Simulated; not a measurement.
# W2C (010): surface energy and levels

The task, for W2C: cut the (010) surface, relax it and get its surface energy and levels.

Program: an electronic-structure code. Level of theory: DFT PBEsol, scalar-relativistic, plane waves, PAW. These are calculated values, not measurements.

## (1) Starting point

The structure is orthorhombic, space group Pbcn (No. 60). Conventional cell: a = 4.711 Å, b = 6.043 Å, c = 5.184 Å, α = 90.00°, β = 90.00°, γ = 90.00°. W (site symmetry 1) is surrounded by 3 C at 2.10 to 2.11 Å. Around C (site symmetry 2) lie 6 W at 2.10 to 2.11 Å.

As a file:

```
CELL_PARAMETERS angstrom
4.71118 0.00000 0.00000
0.00000 6.04305 0.00000
0.00000 0.00000 5.18437
ATOMIC_POSITIONS crystal
W 0.24427 0.12332 0.08089
W 0.74427 0.37668 0.91911
W 0.25573 0.37668 0.58089
W 0.75573 0.12332 0.41911
W 0.24427 0.87668 0.58089
W 0.74427 0.62332 0.41911
W 0.25573 0.62332 0.08089
W 0.75573 0.87668 0.91911
C 0.50000 0.12163 0.75000
C 0.00000 0.37837 0.25000
C 0.50000 0.87837 0.25000
C 0.00000 0.62163 0.75000
```

It goes back to an entry of the Materials Project, which need not be the stable form.

This cell was relaxed beforehand with the same method: volume 12.30 Å³/atom, gap on the mesh none (metal).

## (2) The bulk in the cell of the plane

The input, input.yaml:

```yaml
crystal:
  lattice:
    - [4.7111849085, 0.0, 0.0]
    - [0.0, 5.184367261, 0.0]
    - [0.0, 0.0, 6.043050787]
  atoms:
    - { symbol: W, position: [0.7557271496, 0.080885172, 0.1233189552] }
    - { symbol: W, position: [0.2557271496, 0.919114828, 0.3766810448] }
    - { symbol: W, position: [0.7442728504, 0.580885172, 0.3766810448] }
    - { symbol: W, position: [0.2442728504, 0.419114828, 0.1233189552] }
    - { symbol: W, position: [0.7557271496, 0.580885172, 0.8766810448] }
    - { symbol: W, position: [0.2557271496, 0.419114828, 0.6233189552] }
    - { symbol: W, position: [0.7442728504, 0.080885172, 0.6233189552] }
    - { symbol: W, position: [0.2442728504, 0.919114828, 0.8766810448] }
    - { symbol: C, position: [0.5, 0.75, 0.1216307101] }
    - { symbol: C, position: [0.0, 0.25, 0.3783692899] }
    - { symbol: C, position: [0.5, 0.25, 0.8783692899] }
    - { symbol: C, position: [0.0, 0.75, 0.6216307101] }
basis:
  ecutwfc: 420
kpoints:
  mp_grid: { grid: [8, 7, 6] }
hamiltonian:
  xc: pbesol
scf:
  occupations: { method: gaussian, width: 0.1 }
output:
  forces: true
  stress: true
  eigenvalues: true
```

Launch:

```bash
$ dft run input.yaml --threads 4 --pin off --max-ram 10240MiB --backend cpu --events-out ev --progress --plain --runs-dir out
```

The log of the run (excerpt; [...] marks lines left out):

```text
[...]
SCF converged after 6 iterations
Free energy (F): -83040.414553 eV
[...]
E sigma→0 (E₀):  -83040.402001 eV
Entropy (-TS):   -0.025105 eV (-2.092 meV/atom)
Fermi energy:    21.786012 eV
[...]
--- Forces (eV/Å), atoms counted from 1 ---
  atom   1  W     -0.00069699    -0.00167940     0.00028272
  atom   2  W     -0.00069699     0.00167940    -0.00028272
  atom   3  W      0.00069699    -0.00167940    -0.00028272
  atom   4  W      0.00069699     0.00167940     0.00028272
  atom   5  W     -0.00069699    -0.00167940    -0.00028272
  atom   6  W     -0.00069699     0.00167940     0.00028272
  atom   7  W      0.00069699    -0.00167940     0.00028272
  atom   8  W      0.00069699     0.00167940    -0.00028272
[...]
--- Stress (GPa, compression-positive) ---
       -0.124410       0.000000       0.000000
        0.000000      -0.091431       0.000000
        0.000000       0.000000       0.111255
  P = ⅓ Tr σ = -0.0349 GPa (-0.349 kbar)
--- Band table (eV; the first three rows and the last of 80) ---
[...]
```

Run time: 14 s. Hardware: 4 threads of Intel Xeon at 2.70GHz, shared host; peak memory 1 GiB.

The bulk reference has the slab's in-plane cell, mesh and smearing. Its energy with the smearing taken to zero: -6920.0335 eV/atom.

## (3) The (010) slab

Planes are indexed in the bulk's conventional cell (Pbcn (No. 60)), a = 4.711 Å, b = 6.043 Å, c = 5.184 Å, α = 90.00°, β = 90.00°, γ = 90.00°.

Cut from the relaxed bulk: a (010) slab, 12.1 Å thick as cut, with 15 Å of vacuum; its outer planes are W2C (top) and W2C (bottom).

The slab as cut. Its planes from the bottom up:

```csv
plane,atoms per cell,height over the lowest (Å)
1,W2C,0.00
2,W2C,1.54
3,W2C,3.02
4,W2C,4.56
5,W2C,6.04
6,W2C,7.58
7,W2C,9.06
8,W2C,10.60
9,W2C,12.09
```

## (4) The slab as cut, atoms at the bulk's places

A dipole layer in the vacuum cancels the field that periodic copies would set up if the slab's two faces differ.

The input, input.yaml:

```yaml
crystal:
  lattice:
    - [4.7111849085, 0.0, 0.0]
    - [0.0, 5.184367261, 0.0]
    - [0.0, 0.0, 27.096303725]
  atoms:
    - { symbol: C, position: [0.5, 0.75, 0.2767905201] }
    - { symbol: W, position: [0.7557271496, 0.080885172, 0.2771670346] }
    - { symbol: W, position: [0.2442728504, 0.419114828, 0.2771670346] }
    - { symbol: W, position: [0.2557271496, 0.919114828, 0.3336721576] }
    - { symbol: W, position: [0.7442728504, 0.580885172, 0.3336721576] }
    - { symbol: C, position: [0.0, 0.25, 0.3340486721] }
    - { symbol: C, position: [0.0, 0.75, 0.3883011314] }
    - { symbol: W, position: [0.2557271496, 0.419114828, 0.3886776459] }
    - { symbol: W, position: [0.7442728504, 0.080885172, 0.3886776459] }
    - { symbol: W, position: [0.7557271496, 0.580885172, 0.4451827689] }
    - { symbol: W, position: [0.2442728504, 0.919114828, 0.4451827689] }
    - { symbol: C, position: [0.5, 0.25, 0.4455592834] }
    - { symbol: C, position: [0.5, 0.75, 0.4998117428] }
    - { symbol: W, position: [0.7557271496, 0.080885172, 0.5001882572] }
    - { symbol: W, position: [0.2442728504, 0.419114828, 0.5001882572] }
    - { symbol: W, position: [0.2557271496, 0.919114828, 0.5566933802] }
    - { symbol: W, position: [0.7442728504, 0.580885172, 0.5566933802] }
    - { symbol: C, position: [0.0, 0.25, 0.5570698947] }
    - { symbol: C, position: [0.0, 0.75, 0.6113223541] }
    - { symbol: W, position: [0.2557271496, 0.419114828, 0.6116988686] }
    - { symbol: W, position: [0.7442728504, 0.080885172, 0.6116988686] }
    - { symbol: W, position: [0.7557271496, 0.580885172, 0.6682039916] }
    - { symbol: W, position: [0.2442728504, 0.919114828, 0.6682039916] }
    - { symbol: C, position: [0.5, 0.25, 0.6685805061] }
    - { symbol: C, position: [0.5, 0.75, 0.7228329654] }
    - { symbol: W, position: [0.7557271496, 0.080885172, 0.7232094799] }
    - { symbol: W, position: [0.2442728504, 0.419114828, 0.7232094799] }
basis:
  ecutwfc: 420
kpoints:
  mp_grid: { grid: [8, 7, 1] }
hamiltonian:
  xc: pbesol
scf:
  occupations: { method: gaussian, width: 0.1 }
output:
  forces: true
  stress: true
  eigenvalues: true
  write_density: true
  write_potential: true
  elf: true
  volumetric_format: npy
efield:
  axis: 3
  dipole_correction: true
```

Launch:

```bash
$ dft run input.yaml --threads 4 --pin off --max-ram 10240MiB --backend cpu --events-out ev --progress --plain --runs-dir out
```

The log of the run:

```text
Warning: RAYON_NUM_THREADS=4 ignored (pool sized by the plan → 4); use --threads N
Engine: dft, x86_64-unknown-linux-gnu
Pseudopotentials: kind: paw
Pseudopotential: C, paw, valence charge 4, recommended cutoff 420 eV (normal), C.paw
Pseudopotential: W, paw, valence charge 14, recommended cutoff 420 eV (normal), W.paw
Functional definition: PBEsol
  exchange = pbesol_x
  correlation = pbesol_c
Crystal: 27 atoms, lattice volume = 661.814 Å³
Basis set: ecut = 420 eV, 12909 PW (Γ), exchange–correlation on 64×72×384 points (8 copies of the dense FFT grid, shifted against one another)
Bands: 173, of which v1, the nominal top of the filled ones, is band 144 counted from 1 (143 counted from 0)
Symmetry: 2 space group operations
Space group: P2 (ITA 3), of the structure as read, at distance tolerance 8.7e-5 Å
k-points: 29 of 56
Non-local potential: C, projectors of the file, l = 0: 2, l = 1: 2, l = 2: 1
Non-local potential: W, projectors of the file, l = 0: 3, l = 1: 2, l = 2: 2, l = 3: 1
PAW form: soft (Blöchl's): semilocal exchange-correlation on the pseudo side does not see the compensation charge
PAW frozen core: C, regenerated for the run's functional, and the local potential with it (the file was generated under x = pbe(κ = 0.804, μ = 0.2195149727645171), c = pbe(β = 0.06672455060314922))
PAW frozen core: W, regenerated for the run's functional, and the local potential with it (the file was generated under x = pbe(κ = 0.804, μ = 0.2195149727645171), c = pbe(β = 0.06672455060314922))
PAW one-centre angular grid: C, 110 points (default); XC on 64 Gauss nodes
PAW one-centre angular grid: W, 590 points (default); XC on 64 Gauss nodes
Initial density: superposition of atomic densities (neutral atoms: chi_scale 0, normalization atom), corrected by the library's trained network
Initial wavefunctions: pseudopotential atomic-orbital guess
Functional: x = pbesol(κ = 0.804, μ = 0.12345679012345678), c = pbesol(β = 0.046)
SCF iter   1: F=—  HF=-186827.879177 eV  |F-HF|=—  |Δ(HF+E_count)|=         —  Δρ=6.32e-3  dr2=6.39e-1  ethr=1.77e-3  p=-0.010 e·Å  D=-2.84e-3 V/Å  ΔV_dip=0.08 eV  dr2_dipole=1.73e-1  V_vac-E_F(+/−)=4.63/4.55 eV  ⟨swp⟩=9.1  Hψ=24854  notcnv=0
efield: sawtooth ramp at fractional position 0.9500 (placed from the atoms, in the widest stretch of the axis that holds none; the zero of the levels goes with the place), width 0.1000; the density the first Hamiltonian is built on has a dipole p = -0.010 e·Å; the dipole correction subtracts the counter field D = -2.84e-3 V/Å, which shifts the + side's vacuum level by +0.08 eV against the − side's; the planar-averaged density in the ramp window peaks in size at 1.8e-5 e/Å³
preconditioner: auto → LDOS  [metal: Δε(μ)=0.005 eV  Ē_g=6.432 eV  σ=0.100 eV  W_gap=0.03  n_scr=140 (ndim 8)  ℏωp=17.3 eV  f_vac=0.432  D(μ)=19.60/eV (n_scr^D=138)  β→1.0]
SCF iter   2: F=—  HF=-186827.847349 eV  |F-HF|=—  |Δ(HF+E_count)|=   3.18e-2  Δρ=2.61e-3  dr2=5.61e-2  ethr=2.22e-4  p=-0.009 e·Å  D=-2.54e-3 V/Å  ΔV_dip=0.07 eV  dr2_dipole=6.63e-3  V_vac-E_F(+/−)=4.60/4.53 eV  ⟨swp⟩=2.0  Hψ=8097  notcnv=0  defer=166
SCF iter   3: F=—  HF=-186827.839395 eV  |F-HF|=—  |Δ(HF+E_count)|=   7.95e-3  Δρ=8.91e-4  dr2=1.10e-2  ethr=1.95e-5  p=-0.005 e·Å  D=-1.24e-3 V/Å  ΔV_dip=0.03 eV  dr2_dipole=8.68e-4  V_vac-E_F(+/−)=4.58/4.55 eV  ⟨swp⟩=3.5  Hψ=10418  notcnv=0  defer=166
SCF iter   4: F=—  HF=-186827.837295 eV  |F-HF|=—  |Δ(HF+E_count)|=   2.10e-3  Δρ=2.22e-4  dr2=6.54e-4  ethr=3.83e-6  p=-0.004 e·Å  D=-1.17e-3 V/Å  ΔV_dip=0.03 eV  dr2_dipole=2.40e-4  V_vac-E_F(+/−)=4.58/4.55 eV  ⟨swp⟩=2.1  Hψ=6768  notcnv=0  defer=166
SCF iter   5: F=—  HF=-186827.837431 eV  |F-HF|=—  |Δ(HF+E_count)|=   1.36e-4  Δρ=9.49e-5  dr2=1.43e-4  ethr=2.27e-7  p=-0.003 e·Å  D=-8.95e-4 V/Å  ΔV_dip=0.02 eV  dr2_dipole=2.26e-5  V_vac-E_F(+/−)=4.58/4.55 eV  ⟨swp⟩=3.1  Hψ=8034  notcnv=0  defer=166
SCF iter   6: F=—  HF=-186827.837438 eV  |F-HF|=—  |Δ(HF+E_count)|=   6.34e-6  Δρ=2.25e-5  dr2=6.11e-6  ethr=4.95e-8  p=-0.003 e·Å  D=-8.20e-4 V/Å  ΔV_dip=0.02 eV  dr2_dipole=2.42e-8  V_vac-E_F(+/−)=4.58/4.56 eV  ⟨swp⟩=3.1  Hψ=7302  notcnv=0  defer=166
SCF iter   7: F=—  HF=-186827.838287 eV  |F-HF|=—  |Δ(HF+E_count)|=   8.49e-4  Δρ=8.26e-6  dr2=9.10e-7  ethr=2.12e-9  p=-0.003 e·Å  D=-7.98e-4 V/Å  ΔV_dip=0.02 eV  dr2_dipole=7.16e-9  V_vac-E_F(+/−)=4.58/4.56 eV  ⟨swp⟩=3.3  Hψ=9664  notcnv=0  defer=28
SCF iter   8: F=—  HF=-186827.838288 eV  |F-HF|=—  |Δ(HF+E_count)|=   8.52e-7  Δρ=3.38e-6  dr2=1.79e-7  ethr=3.16e-10  p=-0.003 e·Å  D=-7.90e-4 V/Å  ΔV_dip=0.02 eV  dr2_dipole=1.57e-8  V_vac-E_F(+/−)=4.58/4.56 eV  ⟨swp⟩=3.6  Hψ=9014  notcnv=0  defer=24
SCF iter   9: F=-186827.838288 eV  HF=-186827.838288 eV  |F-HF|=1.48e-9  |Δ(HF+E_count)|=   9.69e-8  Δρ=8.91e-7  dr2=1.10e-8  ethr=3.47e-11  p=-0.003 e·Å  D=-7.85e-4 V/Å  ΔV_dip=0.02 eV  dr2_dipole=5.63e-10  V_vac-E_F(+/−)=4.58/4.56 eV  ⟨swp⟩=22.2  Hψ=45542  notcnv=0
SCF 1 converged in 9 iterations: F = -186827.838288 eV  dr2 = 1.10e-8
WARN: The output density's exchange-correlation potential varies sharply where the density is thin. Do not read a vacuum level from v_tot or v_xc, or from such a field of the output density. On a cell that repeats whose density bears no net charge and no dipole along the vacuum's axis use v_es (v_loc + v_h of the components); under efield.dipole_correction with no amplitude use v_es + v_field, which holds any external_charges[].barrier, or the levels of the report's work_function block, which leave it out; under a non-zero efield.amplitude the vacuum is tilted and has no level; on a cell that repeats and bears such a dipole with no correction it is tilted too, and efield.dipole_correction with no amplitude gives each side of its ramp a level where efield: is served; in a cell that repeats whose density bears a net charge (total_charge, or a fill off its count) it is curved and has none; of a slab under crystal.periodic whose density bears no net charge use v_es, which has a level on each side, short of where the two are joined; of another it falls or rises all the way out and has none; of a slab beside external_charges read slab_vacuum_level instead, which it has where they leave it neutral. The grid or the basis barely resolves most such structure, and the values can differ between equally converged runs; as a rule a tighter scf.convergence.dr2_threshold does not remove it. Where the density itself ripples (under the LDA too) a higher basis.ecutwfc lessens it. The files hold the spikes' plane waves up to the density's cutoff. Files: v_tot_of_output_density and the like, and their columns of v_z.tsv (output.write_potential); v_xc_of_output_density and the like, and their columns of v_comp_z.tsv (output.write_potential_components). Measured: with its Gaussian average of σ = 0.25 Å subtracted twice, the exchange-correlation potential is over 0.1 eV at 944 of the grid points where the equally averaged density (valence and model cores) is under 1e-3 e/Å³, and 0.424 eV at the most among them, at an averaged density of 7.5e-8 e/Å³. See output.write_potential in the manual, Limitations
SCF converged after 9 iterations
Free energy (F): -186827.838288 eV
Harris-Foulkes:  -186827.838288 eV  (|F-HF|=1.48e-9)
Internal energy: -186827.738513 eV  (E = F + TS)
E sigma→0 (E₀):  -186827.788400 eV
Entropy (-TS):   -0.099775 eV (-3.695 meV/atom)
Fermi energy:    8.649119 eV
Dipole field:    D = -0.000802 V/Å  (p = -0.002935 e·Å, saw-weighted, corrected)
Work function:   Φ+ = 4.5784 eV   Φ− = 4.5567 eV
Levels:          The Fermi level and band energies are counted from a zero that moves with the ramp; work functions are not
--- Per-component energies (eV) ---
  E_band       = -5075.381938
  E_kinetic    = 8911.395083
  E_local      = -357301.726927  (includes V_loc(G=0)·N_el)
  E_nonlocal   = 296.316088
  E_hartree    = 175095.392138
  E_xc         = -5199.104106
  E_vxc        = -4823.637443  (∫ρ·V_xc dr)
  E_paw        = -152705.364335  (= ΣΔE_a)
  E_vpaw       = -2348.544605  (= ΣTr[D̂ρ^β])
  E_aug_tail   = -0.001121  (compensation charges beyond the density's cutoff)
  E_efield     = 0.000001  (sawtooth field / dipole correction)
  E_vefield    = 0.003235  (∫n·V_field dr)
  E_ewald      = 144071.172502
  E_core_change = 4.182164  (= ΣΔE_core)
  E_smearing   = -0.099775  (= −TS)
  E_closure    = 0.000000  (closes the sum)
  Σ components = -186827.838288   (vs F -186827.838288, Δ=0.00e0)
--- Forces (eV/Å), atoms counted from 1 ---
  atom   1  C      0.00000000     0.00000000    -0.78982743
  atom   2  W     -1.73313533    -0.31444430     1.91631201
  atom   3  W      1.73313533     0.31444430     1.91631201
  atom   4  W     -0.10500842     0.23420507    -0.52453742
  atom   5  W      0.10500842    -0.23420507    -0.52453742
  atom   6  C      0.00000000     0.00000000    -0.95698966
  atom   7  C      0.00000000     0.00000000     0.13469110
  atom   8  W     -0.05600478     0.04303812    -0.54866385
  atom   9  W      0.05600478    -0.04303812    -0.54866385
  atom  10  W      0.07683835     0.01105979    -0.09564668
  atom  11  W     -0.07683835    -0.01105979    -0.09564668
  atom  12  C      0.00000000     0.00000000     0.04985388
  atom  13  C      0.00000000     0.00000000    -0.05874606
  atom  14  W     -0.01489670     0.00283601     0.10811879
  atom  15  W      0.01489670    -0.00283601     0.10811879
  atom  16  W     -0.00380162    -0.17960178    -0.09145461
  atom  17  W      0.00380162     0.17960178    -0.09145461
  atom  18  C      0.00000000     0.00000000     0.00402475
  atom  19  C      0.00000000     0.00000000     0.15097783
  atom  20  W      0.16776339    -0.20546702     0.29826717
  atom  21  W     -0.16776339     0.20546702     0.29826717
  atom  22  W      0.52563266     0.03337946     0.86715525
  atom  23  W     -0.52563266    -0.03337946     0.86715525
  atom  24  C      0.00000000     0.00000000     1.35562520
  atom  25  C      0.00000000     0.00000000     1.24768943
  atom  26  W     -0.39061875    -0.54638206    -2.49818266
  atom  27  W      0.39061875     0.54638206    -2.49818266
  max |Σ_I F_I| component: 3.50e-5 eV/Å
--- Stress (GPa, compression-positive) ---
       -4.561097      -1.472795       0.000000
       -1.472795      -4.037466       0.000000
        0.000000       0.000000      -3.104332
  P = ⅓ Tr σ = -3.9010 GPa (-39.010 kbar)
--- Band table (eV; the first three rows and the last of 29) ---
  k-point 0: bands = ["-65.8235", "-65.7877", "-65.7731", "-65.7646", "-65.7492", "-65.7440", "-65.7391", "-65.7304", "-65.7220", "-65.7191", "-65.6780", "-65.6778", "-65.6546", "-65.6405", "-65.6282", "-65.6199", "-65.5657", "-65.5451", "-30.7036", "-30.6100", "-30.5379", "-30.4304", "-30.3666", "-30.3535", "-30.3368", "-30.3113", "-30.2932", "-30.2603", "-30.2383", "-30.2298", "-30.2253", "-30.1958", "-30.1835", "-30.1685", "-30.1452", "-30.1181", "-30.1013", "-30.0994", "-30.0853", "-30.0597", "-30.0400", "-30.0187", "-30.0112", "-29.9989", "-29.9942", "-29.9785", "-29.9650", "-29.9596", "-29.9458", "-29.9306", "-29.9107", "-29.9019", "-29.8889", "-29.8854", "-29.8391", "-29.8107", "-29.8007", "-29.7909", "-29.7857", "-29.7696", "-29.7452", "-29.7450", "-29.6951", "-29.6727", "-29.6508", "-29.6404", "-29.6337", "-29.6262", "-29.5899", "-29.5796", "-29.5036", "-29.4805", "-6.0044", "-5.3965", "-4.6276", "-3.9997", "-3.7887", "-3.5163", "-3.3065", "-2.4465", "-1.9800", "0.2570", "0.3742", "1.0469", "1.0482", "1.1691", "1.3102", "1.7601", "1.9408", "1.9737", "2.1014", "2.3156", "2.4085", "2.5270", "2.6895", "2.8488", "2.8885", "3.0863", "3.2834", "3.3069", "3.5496", "3.5680", "3.6067", "3.7399", "3.8614", "4.1251", "4.2767", "4.3149", "4.4466", "4.4997", "4.6630", "4.7076", "4.7944", "4.9487", "5.1133", "5.1557", "5.2392", "5.3050", "5.4223", "5.5553", "5.5829", "5.7582", "5.9343", "5.9909", "6.1478", "6.3231", "6.5396", "6.5813", "6.6453", "6.8331", "6.9785", "6.9993", "7.0790", "7.4155", "7.5452", "7.6556", "7.7378", "7.8322", "7.9533", "8.0688", "8.1885", "8.2144", "8.2495", "8.4706", "8.5659", "8.6858", "8.7991", "8.9797", "9.1037", "9.1868", "9.3455", "9.3694", "9.4111", "9.7476", "9.7532", "9.8514", "9.9570", "10.0700", "10.2615", "10.2620", "10.3802", "10.4483", "10.5523", "10.5777", "10.8727", "11.0474", "11.1067", "11.1962", "11.2707", "11.3162", "11.3891", "11.5086", "11.5960"]
[... 3 lines left out ...]
```

Wall time 3.1 min (4 threads of Intel Xeon at 2.70GHz, shared host); peak memory 3.7 GiB.

This gives work function 4.58 eV (top face), 4.56 eV (bottom face).

Density in a lattice plane of the grid's cell (edges 4.71 and 5.18 Å, at 0.277 of the third edge), which holds C and W.

Ten even steps from '0' (0.10 e/Å³) to '9' (5.28 e/Å³):
```
0000000000000123554210
0000000000111111111000
0000000001222111000000
0000000012233210000000
0000000012333210000000
0000000012332210000000
0000000111222100000000
0000111111111000000000
0012455321000000000000
0025899742000000000000
0147999963100000000000
0148988973100000000000
0136999852000000000000
0013566421000000000000
0001122110000011221100
0000000000000124665310
0000000000000258999631
0000000000001379889841
0000000000001369999741
0000000000000247998520
```
Columns run along the first of these edges and rows up along the second, over one cell in 22 and 20 even steps from the bottom left corner. Atoms in the plane (fractional): C at (0.50, 0.75), W at (0.76, 0.08), W at (0.24, 0.42).

ELF in the same plane.

Values, 12 rows by 10 columns:
```
0.30 0.32 0.18 0.31 0.62 0.71 0.44 0.36 0.43 0.27
0.31 0.25 0.25 0.57 0.72 0.60 0.78 0.51 0.26 0.25
0.31 0.29 0.37 0.69 0.63 0.05 0.63 0.69 0.37 0.29
0.31 0.25 0.26 0.51 0.78 0.60 0.72 0.57 0.25 0.25
0.30 0.27 0.43 0.36 0.44 0.71 0.62 0.31 0.18 0.32
0.25 0.57 0.68 0.67 0.42 0.27 0.34 0.23 0.28 0.42
0.22 0.61 0.23 0.33 0.57 0.20 0.38 0.36 0.39 0.44
0.27 0.48 0.68 0.67 0.47 0.36 0.46 0.29 0.23 0.34
0.34 0.23 0.37 0.39 0.36 0.52 0.36 0.39 0.37 0.23
0.27 0.34 0.23 0.29 0.46 0.36 0.47 0.67 0.68 0.48
0.22 0.44 0.39 0.36 0.38 0.20 0.57 0.33 0.23 0.61
0.25 0.42 0.28 0.23 0.34 0.27 0.42 0.67 0.68 0.57
```
Columns run along the first of these edges and rows up along the second, over one cell in 10 and 12 even steps from the bottom left corner. Atoms in the plane (fractional): C at (0.50, 0.75), W at (0.76, 0.08), W at (0.24, 0.42).

Both are smooth fields of the valence electrons: close to the nuclei they are not physical.

Outside the cores ELF peaks at 0.85 beside C, off the lines to its neighbours, 0.8 Å from C; 0.80 outside the outer layer, 1.9 Å from W; 0.77 in the shell around C, 0.7 Å from C.

[end of part 1 of 2]
